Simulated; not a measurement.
Structures of BaHg: which is lowest?

Plane-wave DFT with scalar-relativistic PAW potentials, cutoff 420 eV, Γ-centred meshes chosen by cell and gap, Gaussian smearing with energies taken to zero width. Every cell was relaxed (cell and atoms) in a run of its own, within the symmetry of its start. Functional: PBE.

Relaxed structures (starts from databases or built by putting these elements on another compound's sites):
A. Pm-3m, 2 atoms in the computed cell, a = 4.205 Å; sites (symmetry × multiplicity) Ba m-3m × 1, Hg m-3m × 1; start: database
B. R-3m, 2 atoms in the computed cell, a = 5.008 Å, c = 12.311 Å; sites (symmetry × multiplicity) Ba -3m × 3, Hg -3m × 3; start: built
C. P-6m2, 2 atoms in the computed cell, a = 4.665 Å, c = 4.520 Å; sites (symmetry × multiplicity) Ba -6m2 × 1, Hg -6m2 × 1; start: built

Rank them by energy. Could pressure change the order?

| structure | group | E − E(lowest) (meV/atom) | V (Å³/atom) | gap on mesh (eV) |
| --- | --- | --- | --- | --- |
| A | Pm-3m | 0.0 | 37.17 | 0.00 |
| C | P-6m2 | 102 | 42.60 | 0.00 |
| B | R-3m | 134 | 44.56 | 0.00 |

A is lowest, 102 meV/atom under C. The lowest is also the densest of these, so pressure wouldn't bring one of the others in at first order. Other structures may lie lower than all of these, and vibrations aren't counted.

Spin-orbit coupling is left out, which matters for the bands of heavy elements.

Run times: 3 timed runs behind this (PBE cell relaxation; inputs of 2 atoms) needed 22 to 99 s of wall time each, on one thread of Arm Neoverse V1 or Intel Xeon Platinum 8488C (Sapphire Rapids), where recorded. Launch command of the longest: `dft run input.yaml --threads 1 --pin off --max-ram 2560MiB --backend cpu --events-out ev --progress --plain --runs-dir out`. Some hosts were shared with other jobs. The program was a development build.
